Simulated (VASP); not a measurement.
# C: single point with PBEsol

The system is C.

```xyz
2
Lattice="1.1556 0.6672 3.7796 -1.1556 0.6672 3.7796 0.0000 -1.3344 3.7796" Properties=species:S:1:pos:R:3 pbc="T T T"
C     0.0000    0.0000    1.8596
C     0.0000    0.0000    9.4792
```

This isn't the form of C at room conditions, which is graphite.

```json
{"Program": "VASP 6.6.1", "Task": "single point", "Functional": "PBEsol", "Potentials or basis": "VASP PAW PBE potentials, release 64 (C)", "Cutoff": "520 eV", "k mesh": "15 × 15 × 15", "Occupations": "gaussian, width 0.05 eV", "Spin": "no spin polarisation"}
```

| Property | Result |
| --- | --- |
| Pressure | 60.3 GPa |
| Largest force | 0.898 eV/Å |
| Band gap on the k mesh | 0.33 eV, direct |

Forces in eV/Å, atoms in the order of the input:
```
C    0.000  0.000  0.898
C    0.000  0.000 -0.898
```

Stress tensor (GPa, compression positive):
```
90.94  0.00  0.00
 0.00 90.94  0.00
 0.00  0.00 -1.01
```

Levels at points of the mesh, in eV from the valence-band top:
```tsv
k point	band 1	band 2	band 3	band 4	band 5	band 6	band 7	band 8	band 9
(0.00, 0.00, 0.00)	-20.95	-8.37	-2.65	-2.65	2.74	9.83	9.83	14.11	17.50
```

Run time: 120 s on 1 thread of Intel(R) Xeon(R) Platinum 8259CL CPU @ 2.50GHz (Skylake/Cascade Lake) (shared host), peak memory 0.2 GiB.

Caveat: the pressure on the cell as given is tens of GPa; the PAW data sets were made with another functional, which shifts forces and pressure a little; an odd mesh through Γ misses points on the zone boundary, where band edges often lie. PBEsol gaps usually lie below the measured ones, often by a third to a half.
